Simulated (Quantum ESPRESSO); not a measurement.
# AlP (F-43m) in Quantum ESPRESSO: settings compared, part 3 of 3

Quantum ESPRESSO 7.5. The steps go on from the part before.

## 5. Phonons, LDA

pw.in

```
&CONTROL
  calculation = 'scf'
  prefix = 'pwscf'
  outdir = './tmp'
  pseudo_dir = './pseudo'
  tprnfor = .true.
  tstress = .true.
  disk_io = 'low'
/
&SYSTEM
  ibrav = 0
  nat = 2
  ntyp = 2
  ecutwfc = 48
  nbnd = 9
  occupations = 'smearing'
  smearing = 'fd'
  degauss = 0.00367493
/
&ELECTRONS
  conv_thr = 4d-10
  electron_maxstep = 120
  mixing_beta = 0.5
/
ATOMIC_SPECIES
P     30.9738 P.upf
Al    26.9815 Al.upf
CELL_PARAMETERS angstrom
   0.0000000000    2.7255000000    2.7255000000
   2.7255000000    0.0000000000    2.7255000000
   2.7255000000    2.7255000000    0.0000000000
ATOMIC_POSITIONS crystal
P      0.7500000000    0.7500000000    0.7500000000
Al     0.0000000000    0.0000000000    0.0000000000
K_POINTS automatic
6 6 6 1 1 1
```

relax.in

```
&CONTROL
  calculation = 'vc-relax'
  prefix = 'pwscf'
  outdir = './tmp'
  pseudo_dir = './pseudo'
  tprnfor = .true.
  tstress = .true.
  disk_io = 'low'
  nstep = 40
  forc_conv_thr = 0.0001
  etot_conv_thr = 1d-06
/
&SYSTEM
  ibrav = 0
  nat = 2
  ntyp = 2
  ecutwfc = 48
  nbnd = 9
  occupations = 'smearing'
  smearing = 'fd'
  degauss = 0.00367493
/
&ELECTRONS
  conv_thr = 4d-10
  electron_maxstep = 120
  mixing_beta = 0.5
/
&IONS
  ion_dynamics = 'bfgs'
/
&CELL
  cell_dynamics = 'bfgs'
  press = 0
  press_conv_thr = 0.2
/
ATOMIC_SPECIES
P     30.9738 P.upf
Al    26.9815 Al.upf
CELL_PARAMETERS angstrom
   0.0000000000    2.7255000000    2.7255000000
   2.7255000000    0.0000000000    2.7255000000
   2.7255000000    2.7255000000    0.0000000000
ATOMIC_POSITIONS crystal
P      0.7500000000    0.7500000000    0.7500000000
Al     0.0000000000    0.0000000000    0.0000000000
K_POINTS automatic
6 6 6 1 1 1
```

scf2.in

```
&CONTROL
  calculation = 'scf'
  prefix = 'pwscf'
  outdir = './tmp'
  pseudo_dir = './pseudo'
  tprnfor = .true.
  tstress = .true.
  disk_io = 'low'
/
&SYSTEM
  ibrav = 0
  nat = 2
  ntyp = 2
  ecutwfc = 48
  nbnd = 9
  occupations = 'fixed'
/
&ELECTRONS
  conv_thr = 1d-13
  electron_maxstep = 120
  mixing_beta = 0.5
  startingpot = 'file'
  startingwfc = 'file'
/
ATOMIC_SPECIES
P     30.9738 P.upf
Al    26.9815 Al.upf
CELL_PARAMETERS angstrom
   0.0000000000    2.7132069911    2.7132069911
   2.7132069911    0.0000000000    2.7132069911
   2.7132069911    2.7132069911    0.0000000000
ATOMIC_POSITIONS crystal
P      0.7500000000    0.7500000000    0.7500000000
Al     0.0000000000    0.0000000000    0.0000000000
K_POINTS automatic
6 6 6 1 1 1
```

ph.in

```
phonons of AlP
&INPUTPH
  prefix = 'pwscf'
  outdir = './tmp'
  tr2_ph = 1d-16
  fildyn = 'dyn'
  niter_ph = 60
  alpha_mix(1) = 0.7
  epsil = .true.
/
0.0000000000 0.0000000000 0.0000000000
```

dynmat.in

```
&INPUT
  fildyn = 'dyn'
  asr = 'crystal'
  lperm = .true.
  filout = 'dynmat.disp'
  fileig = 'dynmat.eig'
/
```

dynmat_lo.in

```
&INPUT
  fildyn = 'dyn'
  asr = 'crystal'
  filout = 'dynmat_lo.disp'
  fileig = 'dynmat_lo.eig'
  q(1) = 0
  q(2) = 0
  q(3) = 1
/
```

Potentials or basis: PseudoDojo 0.4.1 SR LDA stringent.

On the command line:

```sh
$ OMP_NUM_THREADS=1 pw.x -in pw.in > pw.out
$ OMP_NUM_THREADS=1 pw.x -in relax.in > relax.out
$ OMP_NUM_THREADS=1 pw.x -in scf2.in > scf2.out
$ OMP_NUM_THREADS=1 ph.x -in ph.in > ph.out
$ OMP_NUM_THREADS=1 dynmat.x -in dynmat.in > dynmat.out
$ OMP_NUM_THREADS=1 dynmat.x -in dynmat_lo.in > dynmat_lo.out
```

pw.out:

```text
This program is part of the open-source Quantum ESPRESSO suite
     for quantum simulation of materials; please cite
[... 9 lines left out ...]
     --------------------
     sticks:   dense  smooth     PW     G-vecs:    dense   smooth      PW
     Sum         703     703    211                12339    12339    2109

     Using Slab Decomposition

     bravais-lattice index     =            0
     lattice parameter (alat)  =       7.2838  a.u.
     unit-cell volume          =     273.2531 (a.u.)^3
     number of atoms/cell      =            2
     number of atomic types    =            2
     number of electrons       =         8.00
     number of Kohn-Sham states=            9
     kinetic-energy cutoff     =      48.0000  Ry
     charge density cutoff     =     192.0000  Ry
     scf convergence threshold =      4.0E-10
     mixing beta               =       0.5000
     number of iterations used =            8  plain     mixing
     Exchange-correlation= SLA  PW   NOGX NOGC
                           (   1   4   0   0   0   0   0)

     celldm(1)=   7.283834  celldm(2)=   0.000000  celldm(3)=   0.000000
     celldm(4)=   0.000000  celldm(5)=   0.000000  celldm(6)=   0.000000

     crystal axes: (cart. coord. in units of alat)
               a(1) = (   0.000000   0.707107   0.707107 )
               a(2) = (   0.707107   0.000000   0.707107 )
               a(3) = (   0.707107   0.707107   0.000000 )

     reciprocal axes: (cart. coord. in units 2 pi/alat)
               b(1) = ( -0.707107  0.707107  0.707107 )
               b(2) = (  0.707107 -0.707107  0.707107 )
               b(3) = (  0.707107  0.707107 -0.707107 )

     PseudoPot. # 1 for P  read from file:
     P.upf
     Pseudo is Norm-conserving + core correction, Zval =  5.0
     Generated using ONCVPSP code by D. R. Hamann
     Using radial grid of 1298 points,  6 beta functions with:
                l(1) =   0
                l(2) =   0
                l(3) =   1
                l(4) =   1
                l(5) =   2
                l(6) =   2

     PseudoPot. # 2 for Al read from file:
     Al.upf
     Pseudo is Norm-conserving + core correction, Zval =  3.0
     Generated using ONCVPSP code by D. R. Hamann
     Using radial grid of 1854 points,  6 beta functions with:
                l(1) =   0
                l(2) =   0
                l(3) =   1
                l(4) =   1
                l(5) =   2
                l(6) =   2

     atomic species   valence    mass     pseudopotential
     P                 5.00    30.97380     P ( 1.00)
     Al                3.00    26.98150     Al( 1.00)

     24 Sym. Ops. (no inversion) found

   Cartesian axes

     site n.     atom                  positions (alat units)
         1        P      tau(   1) = (   1.0606602   1.0606602   1.0606602  )
         2        Al     tau(   2) = (   0.0000000   0.0000000   0.0000000  )

     number of k points=    28  Fermi-Dirac smearing, width (Ry)=  0.0037
                       cart. coord. in units 2pi/alat
        k(    1) = (   0.0589256   0.0589256   0.0589256), wk =   0.0185185
        k(    2) = (   0.1767767   0.1767767  -0.0589256), wk =   0.0555556
        k(    3) = (   0.2946278   0.2946278  -0.1767767), wk =   0.0555556
        k(    4) = (  -0.2946278  -0.2946278   0.4124790), wk =   0.0555556
        k(    5) = (  -0.1767767  -0.1767767   0.2946278), wk =   0.0555556
        k(    6) = (  -0.0589256  -0.0589256   0.1767767), wk =   0.0555556
[... 20 lines left out ...]
        k(   27) = (   0.2946278   0.2946278   0.2946278), wk =   0.0185185
        k(   28) = (  -0.2946278  -0.2946278   0.8838835), wk =   0.0555556

     Dense  grid:    12339 G-vectors     FFT dimensions: (  36,  36,  36)

     Initial potential from superposition of free atoms

     starting charge       7.9977, renormalised to       8.0000
     Starting wfcs are    8 randomized atomic wfcs +    1 random wfcs

     Self-consistent Calculation

     iteration #  1     ecut=    48.00 Ry     beta= 0.50
     Davidson diagonalization with overlap
     ethr =  1.00E-02,  avg # of iterations =  7.1

     total energy              =     -18.71059571 Ry
     estimated scf accuracy    <       0.09519094 Ry

     iteration #  2     ecut=    48.00 Ry     beta= 0.50
     Davidson diagonalization with overlap
     ethr =  1.19E-03,  avg # of iterations =  1.8
[... 36 lines left out ...]
     total energy              =     -18.72437618 Ry
     estimated scf accuracy    <       0.00000002 Ry

     iteration #  8     ecut=    48.00 Ry     beta= 0.50
     Davidson diagonalization with overlap
     ethr =  1.95E-10,  avg # of iterations =  2.0

     End of self-consistent calculation

          k = 0.0589 0.0589 0.0589 (  1495 PWs)   bands (ev):

    -6.5791   4.2356   4.8129   4.8129   8.3772   9.5053   9.5069   9.5069
    13.4095

          k = 0.1768 0.1768-0.0589 (  1526 PWs)   bands (ev):

    -6.1785   2.4751   4.0112   4.7019   8.6940   9.7857   9.8137  10.9049
    12.3708
[... 63 lines left out ...]
    -4.9779  -0.2261   3.0325   3.8548   8.5030   9.3051  10.6043  12.3912
    14.4919

          k =-0.6482 0.0589 0.0589 (  1552 PWs)   bands (ev):

    -4.3479  -0.3490   2.4849   2.8233   6.5930   7.5848  14.8616  14.8639
    16.1664

          k =-0.5303 0.1768-0.0589 (  1536 PWs)   bands (ev):

    -4.7301   0.1869   2.2796   2.9702   7.6459   8.9488  11.6668  13.4444
    15.2792

          k =-0.4125 0.0589 0.0589 (  1531 PWs)   bands (ev):

    -5.4327   1.2482   3.2174   3.3731   7.5105   8.6156  11.9450  12.2982
    14.0733

          k = 0.1768 0.1768 0.1768 (  1531 PWs)   bands (ev):
[... 41 lines left out ...]
    -5.1377  -0.3774   4.1517   4.1517   7.6230   9.6942   9.6942  12.9664
    15.2029

          k =-0.2946-0.2946 0.8839 (  1533 PWs)   bands (ev):

    -4.7778  -0.4466   2.6587   3.8199   8.2364   9.8224  10.5515  13.0838
    14.8591

     the Fermi energy is     5.6980 ev

!    total energy              =     -18.72437618 Ry
     estimated scf accuracy    <          1.2E-10 Ry
     smearing contrib. (-TS)   =      -0.00000000 Ry
     internal energy E=F+TS    =     -18.72437618 Ry

     The total energy is F=E-TS. E is the sum of the following terms:
     one-electron contribution =       3.26483375 Ry
     hartree contribution      =       1.82528372 Ry
     xc contribution           =      -6.34578309 Ry
     ewald contribution        =     -17.46871055 Ry

     convergence has been achieved in   8 iterations

     Forces acting on atoms (cartesian axes, Ry/au):

     atom    1 type  1   force =    -0.00000000   -0.00000000    0.00000000
     atom    2 type  2   force =     0.00000000    0.00000000   -0.00000000

     Total force =     0.000000     Total SCF correction =     0.000000

     Computing stress (Cartesian axis) and pressure

          total   stress  (Ry/bohr**3)                   (kbar)     P=      -11.80
  -0.00008023  -0.00000000   0.00000000          -11.80       -0.00        0.00
  -0.00000000  -0.00008023  -0.00000000           -0.00      -11.80       -0.00
  -0.00000000  -0.00000000  -0.00008023           -0.00       -0.00      -11.80

=------------------------------------------------------------------------------=
   JOB DONE.
=------------------------------------------------------------------------------=
```

scf2.out:

```text
This program is part of the open-source Quantum ESPRESSO suite
     for quantum simulation of materials; please cite
[... 9 lines left out ...]
     --------------------
     sticks:   dense  smooth     PW     G-vecs:    dense   smooth      PW
     Sum         685     685    211                12039    12039    2109
[... 281 lines left out ...]
   0.00000000  -0.00000000  -0.00000000            0.00       -0.00       -0.00
  -0.00000000   0.00000000   0.00000000           -0.00        0.00        0.00
   0.00000000   0.00000000   0.00000000            0.00        0.00        0.00

=------------------------------------------------------------------------------=
   JOB DONE.
=------------------------------------------------------------------------------=
```

Wall time 59 s (1 thread of Arm Neoverse V2, shared host); peak memory 0.05 GiB.

Results:

```yaml
Free_energy: -254.7601 eV
Relaxed_volume: 19.97 Å³/atom
Relaxed_cell: a = 3.837 Å, b = 3.837 Å, c = 3.837 Å, α = 60.00°, β = 60.00°, γ = 60.00°
Space_group_after_relaxing_to_0.05_Å: F-43m (No. 216)
Pressure_after_relaxing: 0.0 GPa
Electronic_dielectric_tensor_diagonal: 8.32
Born_charges_mean_of_the_diagonal: P -2.20; Al +2.20 e
Highest_phonon_frequency_at_Γ_LO-TO_splitting_left_out: 441 cm⁻¹
Static_dielectric_tensor_diagonal: 10.45
```

The path:
| step | energy change (eV) | largest force (eV/Å) | pressure (GPa) | volume (Å³) |
| --- | --- | --- | --- | --- |
| 1 | 0.0000 | 0.0000 | -1.18 | 40.49 |
| 2 | -0.0014 | 0.0000 | -0.66 | 40.25 |
| 3 | -0.0020 | 0.0000 | 0.01 | 39.94 |
| 4 | -0.0020 | 0.0000 | 0.00 | 39.95 |

Final structure:
```
P Al
1.0
     0.00000    2.71321    2.71321
     2.71321    0.00000    2.71321
     2.71321    2.71321    0.00000
P Al
1 1
Cartesian
  4.0698 4.0698 4.0698
  0.0000 0.0000 0.0000
```

Phonon frequencies in cm⁻¹ (negative: imaginary):
| q point | frequencies |
| --- | --- |
| (0.000, 0.000, 0.000) | 2 2 2 441 441 441 |

Electronic dielectric tensor:
```
8.32 0.00 0.00
0.00 8.32 0.00
0.00 0.00 8.32
```

Born effective charge tensors (e):
atom 1, P
```
-2.20  0.00  0.00
 0.00 -2.20  0.00
 0.00  0.00 -2.20
```
atom 2, Al
```
2.20 0.00 0.00
0.00 2.20 0.00
0.00 0.00 2.20
```

Optical modes at Γ, degenerate ones joined, polar ones without the macroscopic field:
```tsv
cm⁻¹	components	symmetry	active in	IR intensity, summed ((D/Å)²/amu)
441	3	T2	IR and Raman	23.30
```

Zone-centre frequencies without and with the macroscopic field along z (cm⁻¹):
```
                optical modes in rising order
       without                    441 441 441
with the field                    441 441 494
```

Static dielectric tensor, electrons and zone-centre modes:
```
10.45  0.00  0.00
 0.00 10.45  0.00
 0.00  0.00 10.45
```

## 6. Summary

| task | level | potentials or basis | cell | k mesh | cutoff (eV) | smearing | SCF threshold | share of exact exchange | q mesh for exact exchange | cutoff for exact exchange | form of the LDA correlation | mesh quality | pressure (GPa) |
| --- | --- | --- | --- | --- | --- | --- | --- | --- | --- | --- | --- | --- | --- |
| phonons | PBEsol | PseudoDojo 0.4.1 SR PBEsol standard | relaxed | 6 × 6 × 6, shifted | 599 | fermi-dirac 0.05 eV | 4e-10 Ry | - | - | - | - | not flagged | 0.0 |
| phonons | PBE | PseudoDojo 0.5 SR PBE stringent | relaxed | 6 × 6 × 6, shifted | 599 | fermi-dirac 0.05 eV | 4e-10 Ry | - | - | - | - | not flagged | 0.0 |
| single point | PBE0-EpsX | SG15 PBE 1.2 | as given | 6 × 6 × 6 | 1020 | fixed | 1e-07 Ry | 0.123 | 3 × 3 × 3 | 2040.85 eV | - | coarse | - |
| phonons | LDA | PseudoDojo 0.4.1 SR LDA stringent | relaxed | 6 × 6 × 6, shifted | 653 | fermi-dirac 0.05 eV | 4e-10 Ry | - | - | - | PW92 | not flagged | 0.0 |

Alike in all rows: no spin polarisation.

Caveats: some runs use coarse meshes; the potentials were made for another functional, which shifts forces and pressure (some runs); this program's forces and stress for hybrids aren't reliable and aren't listed (some runs).

Total energies depend on the potentials used, so only differences within one code and one set of settings carry meaning.

## 7. Comparison with measurements

Step 2. Measured high-frequency dielectric constant of AlP: 7.56 (a printed reference work, textbook). This calculation gives 8.31 (+9.9 %).

Step 3. Measured high-frequency dielectric constant of AlP: 7.56 (a printed reference work, textbook). This calculation gives 8.13 (+7.5 %).

Step 5. Measured high-frequency dielectric constant of AlP: 7.56 (a printed reference work, textbook). This calculation gives 8.32 (+10.1 %).
